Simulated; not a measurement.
# Zone-centre phonons of NbRu3: input and output

Level of theory: DFT PBEsol, scalar-relativistic, plane waves, PAW.

Launched with:
```bash
dft run input.yaml --threads 1 --pin off --max-ram 3072MiB --backend cpu --events-out ev --progress --plain --runs-dir out
```

Input (bare energies are in eV):
```yaml
crystal:
  lattice:
    - [3.853999127, 0.0, 0.0]
    - [0.0, 3.853999127, 0.0]
    - [0.0, 0.0, 3.853999127]
  atoms:
    - { symbol: Nb, position: [0.0, 0.0, 0.0] }
    - { symbol: Ru, position: [0.0, 0.5, 0.5] }
    - { symbol: Ru, position: [0.5, 0.0, 0.5] }
    - { symbol: Ru, position: [0.5, 0.5, 0.0] }
basis:
  ecutwfc: 420
kpoints:
  mp_grid: { grid: [12, 12, 12] }
hamiltonian:
  xc: pbesol
scf:
  occupations: { method: fermi_dirac, width: 0.15 }
output:
  eigenvalues: true
phonons:
  method: dfpt
  eigenvectors: true
```

The end of the output:
```
--- Phonons (Γ-DFPT): 3 representative perturbations + reference, on 343 of 1728 k-points (Σ response iterations 9) ---
  k mesh reduced under 8 symmetry operations, with k and −k counted as one. Each operation leaves every solved displacement unchanged or reverses it
  ASR residual: 1.814e-3 → 0.000e0 eV/Å²; symmetrization residual: 2.377e-5 eV/Å²
  ASR residual per site (eV/Å²): 1.14e-3 1.81e-3 1.81e-3 1.81e-3
  Γ frequencies (cm⁻¹): 0.00 0.00 0.00 145.43 145.43 145.43 163.27 163.27 163.27 210.50 210.50 210.50
  non-analytic LO–TO correction: not included (Born effective charges unavailable; polar crystals: no LO–TO splitting at Γ)
```

It took 5 min on 1 thread of Arm Neoverse V1 (shared host), peak memory 2.1 GiB.

In a metal, frequencies and elastic constants depend on the k mesh and the smearing, soft modes and shear constants most.